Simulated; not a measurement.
# GaP: a relaxation

Aim: a sound relaxation of GaP. The structure is shown as the input types it.

Method: Kohn-Sham DFT, with the functional, basis and potentials that each input names (as first typed).

### Step 1. Starting point

Symmetry: F-43m, No. 216, cubic system. Conventional cell: a = 5.451 Å, b = 5.451 Å, c = 5.451 Å, α = 90.00°, β = 90.00°, γ = 90.00°. Ga (site symmetry -43m) has 4 P at 2.36 Å as nearest neighbours. Around P (site symmetry -43m) lie 4 Ga at 2.36 Å.

Structure file:

```xyz
2
Lattice="0.0000 2.7252 2.7252 2.7252 0.0000 2.7252 2.7252 2.7252 0.0000" Properties=species:S:1:pos:R:3 pbc="T T T"
Ga    0.0000    0.0000    0.0000
P     4.0879    4.0879    4.0879
```

### Step 2. The run

input.yaml

```yaml
crystal:
  lattice:
    - [0.0, 2.72525, 2.72525]
    - [2.72525, 0.0, 2.72525]
    - [2.72525, 2.72525, 0.0]
  atoms:
    - { symbol: Ga, position: [0.0, 0.0, 0.0] }
    - { symbol: P, position: [0.75, 0.75, 0.75] }
kpoints:
  mp_grid: { grid: [6, 6, 6] }
scf:
  occupations: { method: fixed }
  max_iter: 60
hamiltonian:
  xc: lda
  pseudopotentials: { kind: paw }
  hubbard: { sites: [{ species: Ga, l: f, u_eff: 30.0 }] }
relax:
  f_tol: 0.002
  max_steps: 80
  cell: {}
output:
  forces: true
  stress: true
```

Run with:

```
$ dft run input.yaml --threads 2 --pin off --max-ram 5120MiB --backend cpu --events-out ev --progress --plain --runs-dir out
```

The log of the run:

```text
Error: inconsistent input (hamiltonian.hubbard.sites[].l, hamiltonian.hubbard.sites[].shell): the file of Ga doesn't list 4f, and it can't be added: PBE doesn't bind the shell 4f of the free atom, whose level lies at +1.02 eV. Type an atom or ion with it (hamiltonian.pseudopotentials.projection_atoms), take another file or name another shell
```

It took 0.13 s on 2 threads of Intel Xeon Platinum 8488C (Sapphire Rapids), shared host; peak memory 0.1 GiB.

### Step 3. Diagnosis

The program refused the input before any cycle. It says: «inconsistent input (hamiltonian.hubbard.sites[].l, hamiltonian.hubbard.sites[].shell): the file of Ga doesn't list 4f, and it can't be added: PBE doesn't bind the shell 4f of the free atom, whose level lies at +1.02 eV ...»

In the input, hamiltonian.hubbard.sites is [{species: Ga, l: f, u_eff: 30.0}]. The Hubbard term names a species or shell that the system's potentials don't have.

Remedy: delete hamiltonian.hubbard.sites.

### Step 4. Second try

Level of this run: DFT, LDA, PAW with the program's default frozen-core files, scalar-relativistic; relaxation of cell and atoms.

Other changes include kpoints.mp_grid, scf.occupations, scf.max_iter, output requests.

input.yaml

```yaml
crystal:
  lattice:
    - [0.0, 2.72525, 2.72525]
    - [2.72525, 0.0, 2.72525]
    - [2.72525, 2.72525, 0.0]
  atoms:
    - { symbol: Ga, position: [0.0, 0.0, 0.0] }
    - { symbol: P, position: [0.75, 0.75, 0.75] }
kpoints:
  mp_grid: { grid: [12, 12, 12] }
scf:
  occupations: { method: fermi_dirac, width: 0.1 }
hamiltonian:
  xc: lda
  pseudopotentials: { kind: paw }
relax:
  f_tol: 0.002
  max_steps: 80
  cell: {}
output:
  forces: true
  stress: true
  write_density: true
  write_potential: true
  elf: true
  volumetric_format: npy
```

Run with:

```
$ dft run input.yaml --threads 2 --pin off --max-ram 5120MiB --backend cpu --events-out ev --progress --plain --runs-dir out
```

Excerpt of the output:

```text
[...]
Basis set: ecut = 420 eV, 749 PW (Γ)
[...]
k-points: 72 of 1728 (time reversal used)
[...]
SCF iter   1: F=—  HF=-4433.763277 eV  |F-HF|=—  |Δ(HF+E_count)|=         —  Δρ=6.44e-3  dr2=1.75e-2  ethr=1.77e-3  ⟨swp⟩=6.2  Hψ=6043  notcnv=0
preconditioner: auto → none  [insulator: Δε(μ)=1.383 eV  Ē_g=15.499 eV  σ=0.100 eV  W_gap=1.00  n_scr=14 (ndim 8)  ℏωp=24.8 eV  f_vac=0.011  D(μ)=0.00/eV (n_scr^D=0)  ε∞_Penn≈3.6]
SCF iter   2: F=—  HF=-4433.757370 eV  |F-HF|=—  |Δ(HF+E_count)|=   5.91e-3  Δρ=3.08e-3  dr2=1.72e-3  ethr=9.70e-5  ⟨swp⟩=2.0  Hψ=1700  notcnv=0
[...]
relax step   1: F+E_penalty+E_count = -4433.75681795 eV  Δ(F+E_penalty+E_count) = +0.000e0 eV  max|allowed force component| = 2.683e-16 eV/Å  Δτ_max = 0.0000 Å  P = -2.742 GPa  Ω = 40.481 Å³  (6 SCF iters, dr2 threshold 1.00e-7 eV, accepted)
[...]
relax step   2: F+E_penalty+E_count = -4433.76751680 eV  Δ(F+E_penalty+E_count) = -1.070e-2 eV  max|allowed force component| = 4.163e-17 eV/Å  Δτ_max = 0.0000 Å  P = -0.861 GPa  Ω = 39.562 Å³  energy of the carried Pulay correction = +2.553e-4 eV  (5 SCF iters
[...]
relax step   3: F+E_penalty+E_count = -4433.76867040 eV  Δ(F+E_penalty+E_count) = -1.154e-3 eV  max|allowed force component| = 7.401e-17 eV/Å  Δτ_max = 0.0000 Å  P = +0.052 GPa  Ω = 39.155 Å³  energy of the carried Pulay correction = +3.702e-4 eV  (4 SCF iters
[...]
relax step   4: F+E_penalty+E_count = -4433.76866786 eV  Δ(F+E_penalty+E_count) = +2.541e-6 eV  max|allowed force component| = 5.435e-17 eV/Å  Δτ_max = 0.0000 Å  P = +0.001 GPa  Ω = 39.178 Å³  energy of the carried Pulay correction = +3.639e-4 eV  (4 SCF iters
[...]
SCF iter   4: F=—  HF=-4433.768326 eV  |F-HF|=—  |Δ(HF+E_count)|=   9.67e-9  Δρ=9.85e-7  dr2=1.77e-10  ethr=4.67e-11  ⟨swp⟩=2.0  Hψ=1599  notcnv=0
SCF iter   5: F=-4433.768326 eV  HF=-4433.768326 eV  |F-HF|=6.37e-12  |Δ(HF+E_count)|=  1.73e-11  Δρ=3.26e-7  dr2=9.91e-12  ethr=1.00e-12  ⟨swp⟩=5.0  Hψ=5456  notcnv=0
[...]
relax step   5: F+E_penalty+E_count = -4433.76832623 eV  Δ(F+E_penalty+E_count) = +3.416e-4 eV  max|allowed force component| = 4.973e-17 eV/Å  Δτ_max = 0.0000 Å  P = -0.005 GPa  Ω = 39.178 Å³  stress off target by 5.06e-3 GPa  SCF on the basis re-selected at t
[...]
SCF converged after 5 iterations
Free energy (F): -4433.768326 eV
[...]
E sigma→0 (E₀):  -4433.768311 eV
[...]
Fermi energy:    7.944830 eV
[...]
  P = ⅓ Tr σ = -0.0051 GPa (-0.051 kbar)
[...]
--- Relaxed structure (4 steps of the walk, 4 accepted, 1 SCFs on fresh bases) ---
[...]
```

Run time: 12 s. Hardware: 2 threads of Intel Xeon Platinum 8488C (Sapphire Rapids), shared host; peak memory 0.42 GiB.

The maps below are laid out on this run's own conventional cell (a, b, c = 5.391, 5.391, 5.391 Å).

Density in a lattice plane of the grid's cell (edges 5.39 and 5.39 Å, at 0.000 of the third edge), which holds Ga.

Ten even steps from ' ' (0.02 e/Å³) to '@' (52.31 e/Å³):
```
==::                                          ::
                                                
                                                
                                                
                                                
                                                
                                                
                                                
                      ::==::                    
                    ..++@@++..                  
                      ::==::                    
                                                
                                                
                                                
                                                
                                                
                                                
                                                
==::                                          ::
@@++..                                      ..++
```
Columns run along the first of these edges and rows up along the second, over one cell in 24 and 20 even steps from the bottom left corner. Atoms in the plane (fractional): Ga at (0.00, 0.00), Ga at (0.50, 0.50).

ELF in the same plane.

Ten even steps from '0' (0.01) to '9' (0.55):
```
001345531000000013554310
123456653100000135665432
445579875321112357897554
446799987542224578999764
446799999764446799999764
224578999764446799987542
112357897554445579875321
000135665432123456653100
000013554310001345531000
000012444300900344421000
000013554310001345531000
000135665432123456653100
112357897554445579875321
224578999764446799987542
446799999764446799999764
446799987542224578999764
445579875321112357897554
123456653100000135665432
001345531000000013554310
900344421000000012444300
```
Columns run along the first of these edges and rows up along the second, over one cell in 24 and 20 even steps from the bottom left corner. Atoms in the plane (fractional): Ga at (0.00, 0.00), Ga at (0.50, 0.50).

Both are smooth fields of the valence electrons: close to the nuclei they are not physical.

Outside the cores ELF peaks at 0.91 on the P–Ga line, 0.9 Å from P.

### Step 5. What came out

| quantity | value |
| --- | --- |
| first try | refused |
| cause | U on a missing shell |
| second try | converged |
| energy (zero set by the potentials) | -4433.7683 eV |
| pressure | -0.01 GPa |
| gap on the mesh | 1.39 eV |
| largest force | 0.000 eV/Å |

What this shows: The mended input goes through.
